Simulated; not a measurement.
Clean, relaxed (100) surface of TiAu, space group Pm-3m (No. 221) (top face towards +c; atoms held fixed, by place in the list: 1, 2, 3):

```xyz
6
Lattice="3.2636 0.0000 0.0000 0.0000 3.2636 0.0000 0.0000 0.0000 25.1591" Properties=species:S:1:pos:R:3 pbc="T T T"
Ti    1.6318    1.6318    8.5000
Au    0.0000    0.0000   10.1318
Ti    1.6318    1.6318   11.7636
Au    0.0000    0.0000   13.2920
Ti    1.6318    1.6318   15.0806
Au    0.0000    0.0000   16.5605
```

Theory: DFT PBE, scalar-relativistic, plane waves, PAW. Plane waves to 420 eV, a k mesh through Γ of 9×9×1 on the computed 6-atom cell and Gaussian smearing (0.10 eV); no spin polarisation. A dipole correction removes the field between periodic images along c.

CH is put at the bridge (Au-Au) at (0.00, 0.50) site, one adsorbate per 10.7 Å², and relaxed. The adsorption energy is E(slab + adsorbate) − E(slab) − E(free adsorbate, spin-polarised where open-shell). Heights count from the highest slab atom after relaxation. Bonded neighbours lie within 1.25 times the sum of covalent radii (1.35 for H) and, on that scale, within 12 % of the closest. With the adsorbate the cell is lengthened along c to keep the vacuum.

Task: How strongly does it bind, and where does its anchoring atom end?

Result: -3.49 eV; at (0.00, 0.50), 2 bonded neighbours (Au).

Task: How high does its anchoring atom sit over the highest slab atom, and what is the shortest contact with the surface?

Result: 1.21 Å; C–Au 2.03 Å.

Task: The clean face has a work function of 4.79 eV. How does the adsorbate change it?

Result: By -0.91 eV.

Task: Does the adsorbate stay in one piece?

Result: Yes.

Each end is the local minimum or symmetric point that its start leads to.

Spin polarisation was left out, and a magnetic state may lie lower.

Wall times, where recorded: PBE cell relaxation (2 atoms), 4.1 s on 2 threads of AMD EPYC 9R45 (Zen 5); PBE relaxation (5 runs, 2 to 8 atoms), 49 s to 3.1 min each on one thread (processor not recorded). Each time covers all that its run computed. Some hosts were shared with other jobs. The program was a development build.
